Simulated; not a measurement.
# CaS (Oldhamite): the effect of functional

CaS (Oldhamite):

```
Ca S
1.0
     0.00000    2.89876    2.89876
     2.89876    0.00000    2.89876
     2.89876    2.89876    0.00000
Ca S
1 1
Direct
  0.00000 0.00000 0.00000
  0.50000 0.50000 0.50000
```

The cell isn't the ideal one: volume scaled by 1.06.

Alike in all runs:

* Program: an electronic-structure code
* Task: single point
* Potentials or basis: built-in PAW
* k mesh: 8 × 8 × 8
* Occupations: fermi-dirac, width 0.05 eV
* Spin: no spin polarisation

| functional | cutoff | gap on the mesh (eV) | pressure (GPa) |
| --- | --- | --- | --- |
| LDA | 420 eV (not typed: the program's choice for these potentials) | 2.26 | -6.4 |
| PBEsol | 420 eV (not typed: the program's choice for these potentials) | ? | ? |
| r2SCAN | 500 eV (not typed: the program's choice for these potentials) | 2.91 | -2.9 |

Q: What does the run with functional PBEsol give?

A: gap on the mesh 2.35 eV; pressure -4.4 GPa.

Caveats: the PAW data sets come from PBE, with cores solved anew for the run's functional, which leaves a small shift of forces and pressure.

A k mesh can miss the band edges.

Wall time of the runs with 2 atoms in the input: LDA single point, 0.61 s; PBEsol single point, 0.7 s; r2SCAN single point, 1.5 s. They ran on 2 threads of Arm Neoverse V2. The times give a sense of scale, and aren't a controlled comparison. The hosts were shared, so the times are rough. The program was a development build.
